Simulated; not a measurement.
## Ca2AsI under changes of volume

One of the cells (31.101 Å³/atom); the others are scaled copies at fixed shape and fractional positions:

```
I As Ca
1.0
     2.19850    1.26930    7.43000
    -2.19850    1.26930    7.43000
     0.00000   -2.53861    7.43000
I As Ca
1 1 2
Direct
  0.00000 0.00000 0.00000
  0.50000 0.50000 0.50000
  0.76870 0.76870 0.76870
  0.23130 0.23130 0.23130
```

| Property | Result |
| --- | --- |
| Program | unnamed code |
| Functional | PBE |
| Potentials or basis | built-in PAW |
| Cutoff | 420 eV (not typed: the program's choice for these potentials) |
| k mesh | 7 × 7 × 7 |
| Occupations | fermi-dirac, width 0.05 eV |
| Spin | no spin polarisation |

```tsv
volume (Å³/atom)	energy over the lowest point (meV/atom)	pressure (GPa)	gap on the mesh (eV)	largest force (eV/Å)
29.235	17.67	2.9	1.52	0.228
29.857	8.39	1.9	1.55	0.144
30.479	2.62	1.1	1.57	0.066
31.101	0.00	0.3	1.60	0.007
31.723	0.23	-0.4	1.62	0.074
32.345	?	?	?	?
32.967	8.17	-1.6	1.66	0.195
```

**Question.** What does the run at 32.345 Å³/atom give?

**Answer.** Energy over the lowest point 3.04 meV/atom; pressure -1.0 GPa; gap on the mesh 1.64 eV; largest force 0.137 eV/Å.

Worked out: A Birch-Murnaghan fit of order 3 (a polynomial in V^(-2/3)) to the other rows has its minimum at 31.36 Å³/atom with B0 = V·E''(V) = 35 GPa and B' = 4.1 at fixed shape and positions, which overstates the stiffness. It gives 3.04 meV/atom at 32.345 Å³/atom, against the run's 3.04, and -dE/dV = -1.0 GPa, against -1.0. A straight line through the other rows of the gap, of slope 1.16 eV per unit of ln V, gives 1.64 eV, against the run's 1.64.

Energies are extrapolated to zero smearing.

Caveats: odd divisions of the mesh miss points on the zone boundary, where band edges often lie, so the gap on the mesh can be too wide; spin-orbit coupling is left out, which moves the levels of the heavy elements.

A mesh can miss the band edges.

Time and hardware: 7 timed runs behind this (PBE single point; inputs of 4 atoms) took 4.1 to 7.7 s of wall time each (median 5.9 s), on 2 threads of Arm Neoverse V2. Launch command: `dft run input.yaml --threads 2 --pin off --max-ram 5120MiB --backend cpu --events-out ev --progress --plain --runs-dir out`. The hosts were shared, and the program was a development build.
